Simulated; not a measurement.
An input (plane waves, PAW) for EuPtGe3 that has something wrong with it:

```yaml
crystal:
  lattice:
    - [-2.2640330861, 2.2640330861, 5.0921723585]
    - [2.2640330861, -2.2640330861, 5.0921723585]
    - [2.2640330861, 2.2640330861, -5.0921723585]
  atoms:
    - { symbol: Eu, position: [9.84839e-05, 9.84839e-05, 0.0], spin: 7.0 }
    - { symbol: Ge, position: [0.4040197626, 0.4040197626, 0.0] }
    - { symbol: Ge, position: [0.7571506325, 0.2571506325, 0.5] }
    - { symbol: Ge, position: [0.2571506325, 0.7571506325, 0.5] }
    - { symbol: Pt, position: [0.6473504885, 0.6473504885, 0.0] }
basis:
  ecutwfc: 420
  ecutrho_ratio: 4
kpoints:
  mp_grid: { grid: [8, 8, 8] }
hamiltonian:
  xc: pbe
  hubbard: { sites: [{ species: Eu, l: f, u_eff: 6.0 }] }
scf:
  occupations: { method: gaussian, width: 0.05 }
  max_iter: 2
output:
  forces: true
  stress: true
magnetization:
  spin_polarized: true
```

Launched as:
```sh
dft run input.yaml --threads 4 --pin off --max-ram 7168MiB --backend cpu --events-out ev --progress --plain --runs-dir out
```

Q: What is wrong with it?

A: Too few SCF iterations. Against the sound input: scf.max_iter: 2.

What the program printed:

SCF trace (energy estimate counted from the last row):
```tsv
iteration	ΔE (eV)	density residual (eV)	M (μB)
1	-1.674	2.19e1	6.917
2	0.000	2.69e0	6.953
```

```
Error: The SCF iterations of this step reached `scf.max_iter` = 2, one limit on all its SCFs together (except those of a hybrid's exchange cycles): 2 were made. To continue, set `scf.max_iter` higher. A resumed run has the full limit again, but repeats what was not saved and can end so again
```

The run ended without convergence. Run time: 11 s on 4 threads of Arm Neoverse V2, with other jobs on the host, peak memory 0.89 GiB. The run before the change (PBE+U (U_eff = 6 eV on Eu 4f), 420 eV, 8×8×8 mesh) gave:

| run | P (GPa) | gap on the mesh (eV) | cell moment (μB) | largest force component (eV/Å) |
| --- | --- | --- | --- | --- |
| sound | 0.0 | metal | 7.01 | 0.006 |

The two runs also differ in their start: the sound one had the moments 7.63, 0.00, 0.00, 0.00, 0.00 μB typed, and went on from the state of an earlier run.

The chain of runs began from a measured cell (COD), expanded in volume.

Of that run: The run wasn't fully tested for a lower electronic state. Only parallel moments were tried, so the real magnetic order may be another.
